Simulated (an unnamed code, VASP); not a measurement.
# Te2Mo: VASP beside the unnamed code

Contents of INCAR:

```
PREC = Accurate
ENCUT = 600
EDIFF = 1E-6
ISMEAR = -1
SIGMA = 0.05
LREAL = F
LASPH = T
NELM = 80
ALGO = Normal
ISIF = 3
LWAVE = F
LCHARG = F
GGA = RP
IVDW = 12
IBRION = 2
NSW = 40
EDIFFG = -0.01
```

The input KPOINTS:

```
Automatic mesh
0
Gamma
  9 9 2
```

POSCAR

```
Te2Mo
1.0
    3.5182000000      0.0000000000      0.0000000000
   -1.7591000000      3.0468505756      0.0000000000
    0.0000000000      0.0000000000     13.9736000000
Te Mo
4 2
Direct
    0.6666666667      0.3333333333      0.3790000000
    0.3333333333      0.6666666667      0.8790000000
    0.6666666667      0.3333333333      0.1210000000
    0.3333333333      0.6666666667      0.6210000000
    0.6666666667      0.3333333333      0.7500000000
    0.3333333333      0.6666666667      0.2500000000
```

File input.yaml:

```yaml
crystal:
  lattice:
    - [3.5182, 0.0, 0.0]
    - [-1.7591, 3.0468505756, 0.0]
    - [0.0, 0.0, 13.9736]
  atoms:
    - { symbol: Te, position: [0.6666666667, 0.3333333333, 0.379] }
    - { symbol: Te, position: [0.3333333333, 0.6666666667, 0.879] }
    - { symbol: Te, position: [0.6666666667, 0.3333333333, 0.121] }
    - { symbol: Te, position: [0.3333333333, 0.6666666667, 0.621] }
    - { symbol: Mo, position: [0.6666666667, 0.3333333333, 0.75] }
    - { symbol: Mo, position: [0.3333333333, 0.6666666667, 0.25] }
hamiltonian:
  xc: rpbe
  pseudopotentials: { kind: paw }
  dispersion: d3bj
kpoints:
  mp_grid: { grid: [9, 9, 2] }
scf:
  occupations: { method: fermi_dirac, width: 0.05 }
output:
  forces: true
  stress: true
  write_density: true
  write_potential: true
  elf: true
  volumetric_format: npy
relax:
  f_tol: 0.01
  max_steps: 40
  cell: { stress_tol: 0.05 }
```

Alike in both runs: task relaxation of cell and atoms; functional RPBE; dispersion D3(BJ); k mesh 9 × 9 × 2; occupations fermi-dirac, width 0.05 eV; no spin polarisation.

```csv
,VASP,unnamed code
version,VASP 6.6.1,unnamed code
potentials or method,"VASP PAW PBE potentials, release 64 (Te, Mo_sv)",unnamed-code PAW
plane-wave cutoff (eV),600,420
valence electrons in the cell,52,92
```

VASP gave:

```
gap on the k mesh at the Fermi level, each at its own relaxed structure (eV) : none
relaxed volume (Å³/atom)                                                     : 17.88
relaxed cell length with the largest relative difference (Å)                 : 12.564
energy change over the relaxation (meV/atom)                                 : -554
```

Q: What did the unnamed code give for the same quantities?

A: gap on the k mesh at the Fermi level, each at its own relaxed structure (eV): none; relaxed volume (Å³/atom): 17.90; relaxed cell length with the largest relative difference (Å): 12.572; energy change over the relaxation (meV/atom): -548.

A gap of «none» marks a metal or a gap that the smearing closes. The two sets of potentials don't hold the same shells in valence.

Caveats: the volume moved by over 15 %; the volume moved by -28 % from the deposited cell, more than functionals usually miss; the PAW data sets were made with another functional, which shifts forces and pressure a little (VASP); the plane-wave basis is chosen anew once the cell has moved, so the energies of steps on either side of that aren't comparable (unnamed code); the PAW data sets come from PBE, with cores solved anew for the run's functional, which leaves a small shift of forces and pressure (unnamed code). The runs have no spin-orbit coupling, so splittings on Te are missing.

How long it took:

|  | VASP | unnamed code |
| --- | --- | --- |
| wall time | not given | 56 s |
| run on | 1 core | 2 threads |
| processor | Intel Xeon Platinum 8259CL (Skylake/Cascade Lake) | Intel Xeon at 2.5 GHz (Skylake/Cascade Lake) |
| launch command | `mpirun -np 1 vasp_std > vasp.out` | `dft run input.yaml --threads 2 --pin off --max-ram 5632MiB --backend cpu --events-out ev --progress --plain --runs-dir out` |

Each run was timed once on a host shared with other jobs, which can slow it. The unnamed code's time covers its whole relaxation, of 7 steps. The unnamed code was a development build. These times show the scale of the cost.
